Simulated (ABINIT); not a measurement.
A run of ABINIT 10.8.3 (patched build) is set up as follows.

File run.abi:

```
pp_dirpath "./"
pseudos "Y.GGA_PBE-JTH.xml, N.GGA_PBE-JTH.xml"

acell 3*1.0 Angstrom
rprim
     0.0000000000     2.6479930000     2.6479930000
     2.6479930000     0.0000000000     2.6479930000
     2.6479930000     2.6479930000     0.0000000000
ntypat 2
znucl 39 7
natom 2
typat 1 2
xred
     0.0000000000     0.0000000000     0.0000000000
     0.2500000000     0.2500000000     0.2500000000

ecut 31.0
pawecutdg 53.0

kptopt 1
ngkpt 9 9 9
nshiftk 1
shiftk 0.0 0.0 0.0

ixc -263267
usekden 1
pawxcdev 0

nband 12
occopt 3
tsmear 0.05 eV

nstep 100
tolvrs 1.0e-7

iomode 3
prtwf 0
prtden 0
prteig 0
prtebands 0
enunit 2
```

Potentials or basis: JTH PAW PBE v2.0.

The run is started by

```bash
$ abinit run.abi > log 2>&1
```

What does it give for the band gap on the k mesh?

2.44 eV, indirect (least direct gap 2.64 eV).

Estimate the pressure.

0.6 GPa.

Caveat: the PAW data sets were made with another functional, which shifts forces and pressure a little; an odd mesh through Γ misses points on the zone boundary, where band edges often lie.

Cost: the SCAN single point behind this (2 atoms in its input) needed 87 s (wall time) on one thread of Arm Neoverse V2. The host was shared with other jobs, which can slow a run.
